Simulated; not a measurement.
A (111) slab of TiAl2 (Cmmm (No. 65)), 12 planes, outer planes Al (top) and TiAl (bottom), with 24 atoms (Ti8Al16) in a surface cell of A = 35.011 Å², as cut from the bulk:

```yaml
crystal:
  lattice:
    - [5.61539, 0.00000, 0.00000]
    - [-1.37752, 6.23478, 0.00000]
    - [0.00000, 0.00000, 25.04593]
  atoms:
    - { symbol: Al, position: [0.34765, 0.37897, 0.29945] }
    - { symbol: Ti, position: [0.83979, 0.34691, 0.30129] }
    - { symbol: Ti, position: [0.69445, 0.75446, 0.33537] }
    - { symbol: Al, position: [0.18659, 0.72239, 0.33721] }
    - { symbol: Al, position: [0.53424, 0.10136, 0.37293] }
    - { symbol: Al, position: [0.03424, 0.10136, 0.37293] }
    - { symbol: Al, position: [0.88190, 0.48033, 0.40865] }
    - { symbol: Ti, position: [0.37403, 0.44827, 0.41050] }
    - { symbol: Ti, position: [0.22870, 0.85582, 0.44458] }
    - { symbol: Al, position: [0.72083, 0.82375, 0.44642] }
    - { symbol: Al, position: [0.06849, 0.20272, 0.48214] }
    - { symbol: Al, position: [0.56849, 0.20272, 0.48214] }
    - { symbol: Al, position: [0.41614, 0.58169, 0.51786] }
    - { symbol: Ti, position: [0.90827, 0.54963, 0.51970] }
    - { symbol: Ti, position: [0.76294, 0.95718, 0.55378] }
    - { symbol: Al, position: [0.25507, 0.92512, 0.55562] }
    - { symbol: Al, position: [0.60273, 0.30409, 0.59135] }
    - { symbol: Al, position: [0.10273, 0.30409, 0.59135] }
    - { symbol: Al, position: [0.95038, 0.68306, 0.62707] }
    - { symbol: Ti, position: [0.44252, 0.65099, 0.62891] }
    - { symbol: Ti, position: [0.29718, 0.05854, 0.66299] }
    - { symbol: Al, position: [0.78932, 0.02648, 0.66483] }
    - { symbol: Al, position: [0.13697, 0.40545, 0.70055] }
    - { symbol: Al, position: [0.63697, 0.40545, 0.70055] }
```

The calculation used DFT PBE, scalar-relativistic, plane waves, PAW. Cutoff 420 eV; k points 7×6×1 on the computed 24-atom cell (Γ-centred); Gaussian smearing, width 0.10 eV; no spin polarisation. A dipole correction removes the field between periodic images along c.

Against the same 24 atoms in the bulk, the slab as cut lies 8.362 eV higher and the relaxed slab 7.867 eV higher.

(1) Work out the surface energy before and after relaxation.

(2) What is the ideal work of this cut, per area?

Answers

(1) The slab has two faces, so γ = (E_slab − N·E_bulk)/(2A), the mean of both. As cut: 8.362/(2 × 35.011) = 0.1194 eV/Å², and 1 eV/Å² = 16.02 J/m², so γ = 1.91 J/m². Relaxed: 7.867/(2 × 35.011) = 0.1124 eV/Å² = 1.80 J/m². Relaxation recovers 6 % of the cost of cutting.

(2) Griffith's ideal work is 2γ: 3.83 J/m² if the new faces stay rigid, 3.60 J/m² if they relax. Other cuts parallel to this plane can cost less. One thickness was run, 12 planes, so γ can still shift with it.

Wall times, where recorded: PBE single point (2 runs, 6 to 24 atoms), 11 to 76 s each on 2 threads of Intel Xeon 6975P-C (Granite Rapids); PBE relaxation (24 atoms), 4.2 min on 2 threads of Intel Xeon 6975P-C (Granite Rapids); PBE cell relaxation (6 atoms), 4.3 min on one thread of Intel Xeon at 2.5 GHz (Skylake/Cascade Lake). Launch command of the longest: `dft run input.yaml --threads 1 --pin off --max-ram 2560MiB --backend cpu --events-out ev --progress --plain --runs-dir out`. Each time covers all that its run computed. The hosts were shared with other jobs. The program was a development build.
